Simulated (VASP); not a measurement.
# MgO2 (Pa-3) in VASP: further runs, part 2 of 2

VASP 6.6.1. The steps go on from the part before.

## Step 4: Relaxation of cell and atoms, PBE

Contents of INCAR:

```
SYSTEM = MgO2
ALGO = Normal
EDIFF = 1E-6
EDIFFG = -0.01
ENCUT = 480
GGA = PE
IBRION = 2
ISIF = 3
ISMEAR = -1
LASPH = .True.
LCHARG = .False.
LREAL = .False.
LWAVE = .False.
NELM = 100
NSW = 60
PREC = Accurate
SIGMA = 0.05
```

Contents of KPOINTS:

```
k-points
0
Gamma
  6 6 6
  0 0 0
```

Contents of POSCAR:

```
MgO2
1.0
    4.8286124700      0.0000000000      0.0000000000
    0.0000000000      4.8286124700      0.0000000000
    0.0000000000      0.0000000000      4.8286124700
Mg O
4 8
Direct
    0.0000000000      0.0000000000      0.0000000000
    0.5000000000      0.0000000000      0.5000000000
    0.5000000000      0.5000000000      0.0000000000
    0.0000000000      0.5000000000      0.5000000000
    0.5894244400      0.9105755600      0.0894244400
    0.9105755600      0.0894244400      0.5894244400
    0.0894244400      0.5894244400      0.9105755600
    0.4105755600      0.4105755600      0.4105755600
    0.5894244400      0.5894244400      0.5894244400
    0.9105755600      0.4105755600      0.0894244400
    0.0894244400      0.9105755600      0.4105755600
    0.4105755600      0.0894244400      0.9105755600
```

Potentials or basis: VASP PAW PBE potentials, release 64 (Mg, O_s).

Started as:

```
$ cat potpaw_PBE.64/Mg/POTCAR potpaw_PBE.64/O_s/POTCAR > POTCAR
$ mpirun -np 1 vasp_std > vasp.out
```

Results (log left out):

- Free energy: -66.0793 eV
- Relaxed volume: 9.74 Å³/atom
- Relaxed cell: a = 4.890 Å, b = 4.890 Å, c = 4.890 Å, α = 90.00°, β = 90.00°, γ = 90.00°
- Space group after relaxing (to 0.05 Å): Pa-3 (No. 205)
- Energy gained by relaxing: 7.3 meV/atom
- Ionic steps: 8
- Pressure after relaxing: 0.0 GPa
- Largest force after relaxing: 0.003 eV/Å
- Band gap on the k mesh: 3.64 eV, indirect (least direct gap 3.75 eV)

Forces in eV/Å, atoms in the order of the input:
```
Mg   0.000  0.000  0.000
Mg   0.000  0.000  0.000
Mg   0.000  0.000  0.000
Mg   0.000  0.000  0.000
O    0.002 -0.002  0.002
O   -0.002  0.002  0.002
O    0.002  0.002 -0.002
O   -0.002 -0.002 -0.002
O    0.002  0.002  0.002
O   -0.002 -0.002  0.002
O    0.002 -0.002 -0.002
O   -0.002  0.002 -0.002
```

Step by step:
| step | energy change (eV) | largest force (eV/Å) | pressure (GPa) | volume (Å³) |
| --- | --- | --- | --- | --- |
| 1 | 0.0000 | 0.4999 | 6.18 | 112.58 |
| 2 | 0.0072 | 0.9007 | -3.26 | 118.58 |
| 3 | -0.0741 | 0.2616 | 1.30 | 115.39 |
| 4 | -0.0877 | 0.0292 | -0.34 | 117.21 |
| 5 | -0.0881 | 0.0154 | -0.07 | 116.94 |
| 6 | -0.0881 | 0.0105 | -0.10 | 116.97 |
| 7 | -0.0881 | 0.0150 | 0.05 | 116.87 |
| 8 | -0.0881 | 0.0034 | -0.01 | 116.92 |

Final structure:
```yaml
crystal:
  lattice:
    - [4.88980, 0.00000, 0.00000]
    - [0.00000, 4.88980, 0.00000]
    - [0.00000, 0.00000, 4.88980]
  atoms:
    - { symbol: Mg, position: [0.00000, 0.00000, 0.00000] }
    - { symbol: Mg, position: [0.50000, 0.00000, 0.50000] }
    - { symbol: Mg, position: [0.50000, 0.50000, 0.00000] }
    - { symbol: Mg, position: [0.00000, 0.50000, 0.50000] }
    - { symbol: O, position: [0.58989, 0.91011, 0.08989] }
    - { symbol: O, position: [0.91011, 0.08989, 0.58989] }
    - { symbol: O, position: [0.08989, 0.58989, 0.91011] }
    - { symbol: O, position: [0.41011, 0.41011, 0.41011] }
    - { symbol: O, position: [0.58989, 0.58989, 0.58989] }
    - { symbol: O, position: [0.91011, 0.41011, 0.08989] }
    - { symbol: O, position: [0.08989, 0.91011, 0.41011] }
    - { symbol: O, position: [0.41011, 0.08989, 0.91011] }
```

Levels at points of the mesh, in eV from the valence-band top:
| k point | band 24 | band 25 | band 26 | band 27 | band 28 | band 29 | band 30 | band 31 | band 32 | band 33 |
| --- | --- | --- | --- | --- | --- | --- | --- | --- | --- | --- |
| (0.00, 0.00, 0.00) | -0.46 | -0.46 | -0.46 | 0.00 | 0.00 | 4.21 | 4.21 | 4.21 | 4.22 | 6.30 |
| (0.50, 0.00, 0.00) | -0.84 | -0.68 | -0.68 | -0.11 | -0.11 | 3.69 | 3.69 | 4.09 | 4.09 | 8.55 |
| (0.50, 0.50, 0.00) | -0.65 | -0.48 | -0.48 | -0.48 | -0.48 | 3.89 | 3.89 | 3.89 | 3.89 | 9.39 |
| (0.50, 0.50, 0.50) | -0.71 | -0.55 | -0.55 | -0.55 | -0.55 | 4.15 | 4.15 | 4.15 | 4.15 | 9.38 |

## Step 5: Relaxation of cell and atoms, PBE

Contents of INCAR:

```
SYSTEM = MgO2
PREC = Accurate
ENCUT = 600
EDIFF = 1E-6
ISMEAR = -1
SIGMA = 0.05
LREAL = .FALSE.
LASPH = .TRUE.
NELM = 80
ALGO = Normal
ISIF = 3
LWAVE = .FALSE.
LCHARG = .FALSE.
GGA = PE
IBRION = 2
NSW = 40
EDIFFG = -0.01
```

Contents of KPOINTS:

```
regular mesh
0
G
  6 6 6
  0 0 0
```

POSCAR is that of step 4.

Potentials or basis: VASP PAW PBE potentials, release 54 (Mg, O).

Started as:

```
$ cat potpaw_PBE.54/Mg/POTCAR potpaw_PBE.54/O/POTCAR > POTCAR
$ mpirun -np 1 vasp_std > vasp.out
```

The run converged. Its results:

```
Free energy                            : -66.2903 eV
Relaxed volume                         : 9.72 Å³/atom
Relaxed cell                           : a = 4.886 Å, b = 4.886 Å, c = 4.886 Å, α = 90.00°, β = 90.00°, γ = 90.00°
Space group after relaxing (to 0.05 Å) : Pa-3 (No. 205)
Energy gained by relaxing              : 5.1 meV/atom
Ionic steps                            : 5
Pressure after relaxing                : 0.0 GPa
Band gap on the k mesh                 : 3.81 eV, indirect (least direct gap 3.92 eV)
```

The path:
| step | energy change (eV) | largest force (eV/Å) | pressure (GPa) | volume (Å³) |
| --- | --- | --- | --- | --- |
| 1 | 0.0000 | 0.0733 | 5.03 | 112.58 |
| 2 | -0.0475 | 0.3451 | -1.41 | 117.45 |
| 3 | -0.0548 | 0.2390 | 0.23 | 116.11 |
| 4 | -0.0580 | 0.1741 | -0.13 | 117.01 |
| 5 | -0.0611 | 0.0001 | 0.03 | 116.64 |

Final structure:
```
Mg O
1.0
     4.88600    0.00000    0.00000
     0.00000    4.88600    0.00000
     0.00000    0.00000    4.88600
Mg O
4 8
Cartesian
  0.0000 0.0000 0.0000
  2.4430 0.0000 2.4430
  2.4430 2.4430 0.0000
  0.0000 2.4430 2.4430
  2.8779 4.4511 0.4349
  4.4511 0.4349 2.8779
  0.4349 2.8779 4.4511
  2.0081 2.0081 2.0081
  2.8779 2.8779 2.8779
  4.4511 2.0081 0.4349
  0.4349 4.4511 2.0081
  2.0081 0.4349 4.4511
```

Levels at points of the mesh, in eV from the valence-band top:
| k point | band 24 | band 25 | band 26 | band 27 | band 28 | band 29 | band 30 | band 31 | band 32 | band 33 |
| --- | --- | --- | --- | --- | --- | --- | --- | --- | --- | --- |
| (0.00, 0.00, 0.00) | -0.46 | -0.46 | -0.46 | 0.00 | 0.00 | 4.42 | 4.42 | 4.42 | 4.46 | 6.23 |
| (0.50, 0.00, 0.00) | -0.84 | -0.68 | -0.68 | -0.12 | -0.12 | 3.87 | 3.87 | 4.31 | 4.31 | 8.51 |
| (0.50, 0.50, 0.00) | -0.66 | -0.48 | -0.48 | -0.48 | -0.48 | 4.08 | 4.08 | 4.08 | 4.08 | 9.32 |
| (0.50, 0.50, 0.50) | -0.71 | -0.55 | -0.55 | -0.55 | -0.55 | 4.37 | 4.37 | 4.37 | 4.37 | 9.27 |

A k mesh can miss the band edges.

## Step 6: Relaxation of cell and atoms, PBE

Contents of INCAR:

```
SYSTEM = MgO2
PREC = Accurate
ENCUT = 580
EDIFF = 1E-6
ISMEAR = -1
SIGMA = 0.05
LREAL = .False.
LASPH = .True.
NELM = 80
ALGO = Normal
ISIF = 3
LWAVE = .False.
LCHARG = .False.
GGA = PE
IBRION = 2
NSW = 40
EDIFFG = -0.02
```

Contents of KPOINTS:

```
Automatic mesh
0
Gamma
  6 6 6
  0 0 0
```

POSCAR is that of step 5.

Potentials or basis: VASP PAW PBE potentials, release 54 (Mg, O).

Started as:

```
$ cat potpaw_PBE.54/Mg/POTCAR potpaw_PBE.54/O/POTCAR > POTCAR
$ mpirun -np 1 vasp_std > vasp.out
```

The run converged. Its results:

```
Free energy                            : -66.2860 eV
Relaxed volume                         : 9.73 Å³/atom
Relaxed cell                           : a = 4.887 Å, b = 4.887 Å, c = 4.887 Å, α = 90.00°, β = 90.00°, γ = 90.00°
Space group after relaxing (to 0.05 Å) : Pa-3 (No. 205)
Energy gained by relaxing              : 5.3 meV/atom
Ionic steps                            : 5
Pressure after relaxing                : 0.0 GPa
Band gap on the k mesh                 : 3.81 eV, indirect (least direct gap 3.92 eV)
```

The path:
| step | energy change (eV) | largest force (eV/Å) | pressure (GPa) | volume (Å³) |
| --- | --- | --- | --- | --- |
| 1 | 0.0000 | 0.0773 | 5.11 | 112.58 |
| 2 | -0.0489 | 0.3534 | -1.43 | 117.53 |
| 3 | -0.0565 | 0.2437 | 0.24 | 116.16 |
| 4 | -0.0599 | 0.1752 | -0.14 | 117.09 |
| 5 | -0.0630 | 0.0001 | 0.03 | 116.71 |

Final structure:
```xyz
12
Lattice="4.8870 0.0000 0.0000 0.0000 4.8870 0.0000 0.0000 0.0000 4.8870" Properties=species:S:1:pos:R:3 pbc="T T T"
Mg    0.0000    0.0000    0.0000
Mg    2.4435    0.0000    2.4435
Mg    2.4435    2.4435    0.0000
Mg    0.0000    2.4435    2.4435
O     2.8784    4.4520    0.4350
O     4.4520    0.4350    2.8784
O     0.4350    2.8784    4.4520
O     2.0085    2.0085    2.0085
O     2.8784    2.8784    2.8784
O     4.4520    2.0085    0.4350
O     0.4350    4.4520    2.0085
O     2.0085    0.4350    4.4520
```

Levels at points of the mesh, in eV from the valence-band top:
```
           k point  band 26  band 27  band 28  band 29  band 30  band 31
(0.00, 0.00, 0.00)    -0.46     0.00     0.00     4.42     4.42     4.42
(0.50, 0.00, 0.00)    -0.68    -0.12    -0.12     3.86     3.86     4.31
(0.50, 0.50, 0.00)    -0.48    -0.48    -0.48     4.08     4.08     4.08
(0.50, 0.50, 0.50)    -0.54    -0.54    -0.54     4.37     4.37     4.37
```

A k mesh can miss the band edges. A hybrid or GW would open this gap; PBE tends to underestimate it.

## Step 7: Summary

```csv
task,potentials or basis,cell,cutoff (eV),smearing,gap on the mesh (eV),pressure (GPa),relaxed volume (Å³/atom)
single point,"VASP PAW PBE potentials, release 64 (Mg, O)",as given,520,gaussian 0.015 eV,3.95,5.3,-
relaxation of cell and atoms,"VASP PAW PBE potentials, release 64 (Mg, O_h)",relaxed,980,fermi-dirac 0.05 eV,3.88,0.1,9.72
relaxation of cell and atoms,"VASP PAW PBE potentials, release 64 (Mg, O_s)",relaxed,480,fermi-dirac 0.05 eV,3.64,0.0,9.74
relaxation of cell and atoms,"VASP PAW PBE potentials, release 54 (Mg, O)",relaxed,600,fermi-dirac 0.05 eV,3.81,0.0,9.72
relaxation of cell and atoms,"VASP PAW PBE potentials, release 54 (Mg, O)",relaxed,580,fermi-dirac 0.05 eV,3.81,0.0,9.73
```

Alike in all rows: level PBE; no spin polarisation; k mesh 6 × 6 × 6.

Absolute energies hang on the potentials; compare differences alone.
